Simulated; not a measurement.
Field gradients of SiO2 from run to run

Cell of run 1: a COD entry (perhaps calculated rather than measured).

```yaml
crystal:
  lattice:
    - [7.09000, 0.00000, 0.00000]
    - [0.00000, 7.22000, 0.00000]
    - [0.00000, 0.00000, 7.30000]
  atoms:
    - { symbol: Si, position: [0.47500, 0.47300, 0.46800] }
    - { symbol: Si, position: [0.02500, 0.52700, 0.96800] }
    - { symbol: Si, position: [0.52500, 0.97300, 0.03200] }
    - { symbol: Si, position: [0.97500, 0.02700, 0.53200] }
    - { symbol: Si, position: [0.72800, 0.74100, 0.73400] }
    - { symbol: Si, position: [0.77200, 0.25900, 0.23400] }
    - { symbol: Si, position: [0.27200, 0.24100, 0.76600] }
    - { symbol: Si, position: [0.22800, 0.75900, 0.26600] }
    - { symbol: O, position: [0.60100, 0.62500, 0.59800] }
    - { symbol: O, position: [0.89900, 0.37500, 0.09800] }
    - { symbol: O, position: [0.39900, 0.12500, 0.90200] }
    - { symbol: O, position: [0.10100, 0.87500, 0.40200] }
    - { symbol: O, position: [0.09300, 0.11500, 0.68900] }
    - { symbol: O, position: [0.40700, 0.88500, 0.18900] }
    - { symbol: O, position: [0.90700, 0.61500, 0.81100] }
    - { symbol: O, position: [0.59300, 0.38500, 0.31100] }
    - { symbol: O, position: [0.10400, 0.68500, 0.09600] }
    - { symbol: O, position: [0.39600, 0.31500, 0.59600] }
    - { symbol: O, position: [0.89600, 0.18500, 0.40400] }
    - { symbol: O, position: [0.60400, 0.81500, 0.90400] }
    - { symbol: O, position: [0.69000, 0.08000, 0.12900] }
    - { symbol: O, position: [0.81000, 0.92000, 0.62900] }
    - { symbol: O, position: [0.31000, 0.58000, 0.37100] }
    - { symbol: O, position: [0.19000, 0.42000, 0.87100] }
```

Atoms are numbered from 1 in the order listed; like atoms form one site, named after its first atom.

Relaxed positions (PBE, cell held):

```
CELL_PARAMETERS angstrom
7.09000 0.00000 0.00000
0.00000 7.22000 0.00000
0.00000 0.00000 7.30000
ATOMIC_POSITIONS crystal
Si 0.50014 0.49964 0.46047
Si 0.99986 0.50036 0.96047
Si 0.49986 0.99964 0.03953
Si 0.00014 0.00036 0.53953
Si 0.70823 0.75035 0.74955
Si 0.79177 0.24965 0.24955
Si 0.29177 0.25035 0.75045
Si 0.20823 0.74965 0.25045
O 0.57682 0.67010 0.58529
O 0.92318 0.32990 0.08529
O 0.42318 0.17010 0.91471
O 0.07682 0.82990 0.41471
O 0.16572 0.08022 0.67152
O 0.33428 0.91978 0.17152
O 0.83428 0.58022 0.82848
O 0.66572 0.41978 0.32848
O 0.07563 0.66999 0.08678
O 0.42437 0.33001 0.58678
O 0.92437 0.16999 0.41322
O 0.57563 0.83001 0.91322
O 0.66630 0.07890 0.17097
O 0.83370 0.92110 0.67097
O 0.33370 0.57890 0.32903
O 0.16630 0.42110 0.82903
```

All runs are DFT with the program (plane waves and PAW, scalar-relativistic unless spin–orbit coupling is named, Γ-centred meshes, Fermi–Dirac smearing where given) in this cell.

Run 1: PBE, atoms as given; 420 eV, 3×3×3 k-points, smearing 0.02 eV.
Run 2: PBE, atoms relaxed; 420 eV, 3×3×3 k-points, smearing 0.02 eV.
Run 3: r2SCAN, at the relaxed atoms; 500 eV, 3×3×3 k-points, smearing 0.02 eV.
Run 4: PBE, at the relaxed atoms; 350 eV, 3×3×3 k-points, smearing 0.02 eV; this cutoff lies below the one recommended for these PAW files.

Task: What does each run give, and what moves the gradients most?

Result: 

| run | Si1 V_zz (η) | Si5 V_zz (η) | O9 V_zz (η) | O13 V_zz (η) | O21 V_zz (η) |
| --- | --- | --- | --- | --- | --- |
| 1 | 3.25 (0.11) | -1.49 (0.70) | 10.80 (0.03) | 9.27 (0.15) | 9.12 (0.23) |
| 2 | 0.54 (0.17) | 0.39 (0.89) | 10.05 (0.09) | 10.05 (0.12) | 10.04 (0.12) |
| 3 | 0.53 (0.19) | 0.40 (0.80) | 9.94 (0.09) | 9.94 (0.12) | 9.93 (0.12) |
| 4 | 0.54 (0.17) | 0.39 (0.89) | 9.91 (0.09) | 9.91 (0.12) | 9.90 (0.12) |

V_zz in 10²¹ V/m²; 5 of the 6 sets of like atoms are followed. Against run 1, the gradient tensors on these sites move by at most 2.93 in run 2 (Si1), 2.94 in run 3 (Si1), 2.93 in run 4 (Si1). Taken one at a time, the positions of the atoms (as given or relaxed) move the tensors on these sites by up to 2.93 (largest principal value of the change, on Si1), the cutoff by 0.14 (O9), the functional (r2SCAN with its higher cutoff) by 0.12 (O21). On some sites the largest principal value moves to another axis from run to run, and the sign of V_zz can flip with it. On Si1 and O13 V_xx and V_yy change places between runs (or their axes turn by over 50°), so η hides a larger change.

The database positions were far from equilibrium, so the relaxed structure may not be the compound's real one. In run 1 the atoms aren't at the calculated equilibrium (largest force 3.4 eV/Å). The cell isn't the equilibrium one in run 1 (calculated pressure 5 GPa), and the entry's cell may itself be off. Run 1: The database positions are far from the calculated equilibrium, so these values describe the entry as written and may be far from the real compound's.

Timing: 4 timed runs behind this (inputs of 24 atoms) needed 18 s to 2.5 min of wall time each, on one thread of Intel Xeon 6975P-C (Granite Rapids). Launch command: `dft run input.yaml --threads 1 --pin off --max-ram 3072MiB --backend cpu --events-out ev --progress --plain --runs-dir out`. The hosts were shared with other jobs. The program was a development build.
